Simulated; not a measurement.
BiO:

```
Bi O
1.0
     1.99990    1.15464    3.12233
    -1.99990    1.15464    3.12233
     0.00000   -2.30928    3.12233
Bi O
1 1
Direct
  0.00727 0.00727 0.00727
  0.26773 0.26773 0.26773
```

The cell comes from a database or a generator and needn't be the stable form of this composition.

Below is the output of the program for this cell. Logs are shortened: lines on timing, memory, paths and dates and some standing lists are left out, and cuts for length are marked.

```text
Warning: RAYON_NUM_THREADS=1 ignored (pool sized by the plan → 1); use --threads N
LAPW: plane waves up to 8.463 Å⁻¹, error target 2.0e-3 eV per atom; small_component_spin mean_spin; O in spheres of 1.062 Å, 6 of its electrons in bands, Dirac shells []; Bi in spheres of 1.346 Å, 37 of its electrons in bands, Dirac shells [] (how accurate: hamiltonian.pseudopotentials.lapw.basis_error, Limitations)
Engine: dft, aarch64-unknown-linux-gnu
Pseudopotentials: kind: all_electron
Pseudopotential: Bi, LAPW, valence charge 37, lapw/all_electron/scalar/gaussian/Bi, Koelling and Harmon's equation, gaussian nucleus
Pseudopotential: O, LAPW, valence charge 6, lapw/all_electron/scalar/gaussian/O, Koelling and Harmon's equation, gaussian nucleus
Functional definition: PBE
  parameter kappa = 0.804
  parameter beta = 0.06672455060314922
  exchange = pbe_x(kappa = kappa, mu = beta*pi^2/3)
  correlation = pbe_c(beta = beta)
Crystal: 2 atoms, lattice volume = 43.260 Å³
Basis set: ecut = 272.8525082170698 eV, 447 PW (Γ), exchange–correlation at level 2
Bands: 26, of which v1, the nominal top of the filled ones, is band 22 counted from 1 (21 counted from 0)
Symmetry: 6 space group operations
Space group: R3m (ITA 160), of the structure as read, at distance tolerance 3.5e-5 Å
k-points: 19 of 125 (time reversal used)
Non-local potential: Bi, projectors of the file, none
Non-local potential: O, projectors of the file, none
Initial density: superposition of atomic densities (chi_scale 0.1, normalization cell, long waves kept (reshape's long-wave potential 0.00 eV rms))
Initial wavefunctions: plane waves of lowest kinetic energy (no species holds an atomic orbital)
Functional: x = pbe(κ = 0.804, μ = 0.2195149727645171), c = pbe(β = 0.06672455060314922)
iter 1 solved again at ethr=1.05e-2 eV; its pass at ethr=1.00e-1 eV (dr2=4.52e0 eV) is discarded
SCF iter   1: F=—  HF=-587755.022238 eV  |F-HF|=—  |Δ(HF+E_count)|=         —  Δρ=7.94e-2  dr2=4.52e0  ethr=1.05e-2  ⟨swp⟩=2.0  Hψ=3054  notcnv=0
preconditioner: auto → LDOS  [insulator: Δε(μ)=0.086 eV  Ē_g=20.544 eV  σ=0.030 eV  W_gap=0.60  n_scr=14 (ndim 8)  ℏωp=25.9 eV  f_vac=0.130  D(μ)=3.95/eV (n_scr^D=58)  ε∞_Penn≈2.6  β→1.0]
SCF iter   2: F=—  HF=-587753.406121 eV  |F-HF|=—  |Δ(HF+E_count)|=    1.62e0  Δρ=4.94e-2  dr2=1.92e0  ethr=1.05e-2  ⟨swp⟩=2.0  Hψ=1367  notcnv=0
iter 3 solved again at ethr=2.35e-4 eV; its pass at ethr=4.47e-3 eV (dr2=1.01e-1 eV) is discarded
SCF iter   3: F=—  HF=-587752.820670 eV  |F-HF|=—  |Δ(HF+E_count)|=   5.85e-1  Δρ=1.20e-2  dr2=1.00e-1  ethr=2.35e-4  ⟨swp⟩=2.0  Hψ=2591  notcnv=0
SCF iter   4: F=—  HF=-587752.889330 eV  |F-HF|=—  |Δ(HF+E_count)|=         —  Δρ=3.64e-3  dr2=8.01e-3  ethr=2.34e-4  ⟨swp⟩=3.0  Hψ=1620  notcnv=0
the basis was enlarged: its passes take 39.5 KiB over the memory plan, 1 of 1 planned eigensolver slots
SCF iter   5: F=—  HF=-587752.890798 eV  |F-HF|=—  |Δ(HF+E_count)|=   1.47e-3  Δρ=1.77e-3  dr2=2.29e-3  ethr=1.86e-5  ⟨swp⟩=3.0  Hψ=1569  notcnv=0
SCF iter   6: F=—  HF=-587752.889192 eV  |F-HF|=—  |Δ(HF+E_count)|=   1.61e-3  Δρ=6.06e-4  dr2=2.58e-4  ethr=5.32e-6  ⟨swp⟩=2.0  Hψ=1428  notcnv=0
SCF iter   7: F=—  HF=-587752.889183 eV  |F-HF|=—  |Δ(HF+E_count)|=   8.80e-6  Δρ=1.66e-4  dr2=1.63e-5  ethr=6.01e-7  ⟨swp⟩=3.0  Hψ=1479  notcnv=0
SCF iter   8: F=—  HF=-587752.889200 eV  |F-HF|=—  |Δ(HF+E_count)|=   1.78e-5  Δρ=5.63e-5  dr2=1.93e-6  ethr=3.78e-8  ⟨swp⟩=3.0  Hψ=1490  notcnv=0
SCF iter   9: F=—  HF=-587752.889202 eV  |F-HF|=—  |Δ(HF+E_count)|=   1.95e-6  Δρ=2.09e-5  dr2=2.13e-7  ethr=4.48e-9  ⟨swp⟩=3.0  Hψ=1504  notcnv=0
SCF iter  10: F=-587752.889203 eV  HF=-587752.889203 eV  |F-HF|=5.37e-8  |Δ(HF+E_count)|=   1.02e-7  Δρ=7.01e-6  dr2=1.34e-8  ethr=4.96e-10  ⟨swp⟩=3.0  Hψ=1478  notcnv=0
SCF 1 converged in 10 iterations: F = -587752.889203 eV  dr2 = 1.34e-8
SCF converged after 10 iterations
Free energy (F): -587752.889203 eV
Harris-Foulkes:  -587752.889203 eV  (|F-HF|=5.37e-8)
Internal energy: -587752.884423 eV  (E = F + TS)
E sigma→0 (E₀):  -587752.886813 eV
Entropy (-TS):   -0.004780 eV (-2.390 meV/atom)
Fermi energy:    12.766167 eV
--- Per-component energies (eV) ---
  E_band       = -2724.315446
  E_kinetic    = 680078.729432
  E_xc         = -11036.705481
  E_electrostatic = -1256794.908374  (all electrons and nuclei)
  E_smearing   = -0.004780  (= −TS)
  E_closure    = 0.000000  (closes the sum)
  E_atoms      = -587743.010405  (free atoms, spherical and without spin; not in F)
  Σ components = -587752.889203   (vs F -587752.889203, Δ=0.00e0)
  Basis errors (estimates in eV, not in F): energy 8.5e-4 per atom: plane waves 8.0e-4 (4.7e-4 summed), levels above the bands 3.5e-132, relativity 2.6e-7, radial functions 4.6e-5, core shells 1.9e-6; eigenvalues (radial functions only) 1.2e-5; not estimated: angular momenta, meshes, grids; target (lapw.basis_error) 2.0e-3; muffin-tin radii O 1.062 Å, Bi 1.346 Å
--- Forces (eV/Å), atoms counted from 1 ---
  atom   1  Bi     0.00000000    -0.00000000     0.01527991
  atom   2  O      0.00000000     0.00000000    -0.01529877
  max |Σ_I F_I| component: 1.89e-5 eV/Å
--- Stress (GPa, compression-positive) ---
        0.130455      -0.000000      -0.000000
       -0.000000       0.130455       0.000000
       -0.000000       0.000000       0.824789
  P = ⅓ Tr σ = 0.3619 GPa (3.619 kbar)
--- Band table (eV; the first three rows and the last of 19) ---
  k-point 0: bands = ["-141.2524", "-136.3829", "-136.3826", "-136.3799", "-136.3799", "-136.3755", "-136.3755", "-136.3733", "-79.5175", "-79.5175", "-79.5097", "-10.9233", "-10.9233", "-10.9059", "-10.8856", "-10.8856", "-6.6808", "2.6238", "8.6041", "8.6041", "8.8684", "15.0700", "15.0700", "15.3705", "18.3354", "22.8884"]
  k-point 1: bands = ["-141.2524", "-136.3829", "-136.3826", "-136.3799", "-136.3799", "-136.3755", "-136.3755", "-136.3733", "-79.5175", "-79.5175", "-79.5097", "-10.9445", "-10.9158", "-10.9007", "-10.8839", "-10.8799", "-6.4633", "2.2566", "8.4100", "8.6132", "8.6941", "13.6487", "15.3773", "15.4356", "19.9933", "22.0726"]
  k-point 2: bands = ["-141.2524", "-136.3829", "-136.3826", "-136.3799", "-136.3799", "-136.3755", "-136.3755", "-136.3733", "-79.5176", "-79.5175", "-79.5098", "-10.9805", "-10.9140", "-10.9035", "-10.8706", "-10.8573", "-6.0675", "1.6094", "8.1289", "8.3610", "8.4445", "13.1493", "15.4695", "15.7418", "19.6490", "21.9195"]
  k-point 18: bands = ["-141.2524", "-136.3829", "-136.3826", "-136.3799", "-136.3799", "-136.3755", "-136.3755", "-136.3733", "-79.5176", "-79.5175", "-79.5099", "-10.9948", "-10.9073", "-10.8990", "-10.8659", "-10.8611", "-5.8723", "1.7756", "6.8531", "7.8728", "9.4190", "13.3062", "14.1802", "15.5832", "20.0439", "22.1361"]
```

**Question.** Write the input and the command behind it.

**Answer.** Single point with PBE, no spin polarisation. The files as run (others can give the same):

input.yaml
```yaml
crystal:
  lattice:
    - [1.9998985427, 1.154641962, 3.1223286876]
    - [-1.9998985427, 1.154641962, 3.1223286876]
    - [0.0, -2.309283924, 3.1223286876]
  atoms:
    - { symbol: Bi, position: [0.007272, 0.007272, 0.007272] }
    - { symbol: O, position: [0.267728, 0.267728, 0.267728] }
kpoints:
  mp_grid: { grid: [5, 5, 5] }
scf:
  occupations: { method: fermi_dirac, width: 0.03 }
hamiltonian:
  xc: pbe
  pseudopotentials: { kind: all_electron, lapw: { basis_error: 0.002 } }
output:
  forces: true
  stress: true
  eigenvalues: true
```

Potentials or basis: all-electron LAPW, scalar-relativistic.
Run with:
```bash
$ dft run input.yaml --threads 1 --pin off --max-ram 3072MiB --backend cpu --events-out ev --progress --plain --runs-dir out
```

Caveat: the k mesh is coarse (spacing up to 0.39 Å⁻¹), so the values aren't converged; the k mesh is thin for a metal, which can move the energy by tens of meV per atom; spin-orbit coupling is left out, which moves the levels of the heavy elements; an odd number of electrons without spin polarisation forces a metal; a magnetic or distorted state may lie lower.

Time and hardware: the PBE single point behind this (2 atoms in its input) took 8.5 s (wall time) on one thread of Arm Neoverse V2, with a peak memory of 0.26 GiB. The host was shared, so the time is rough. The program was a development build.
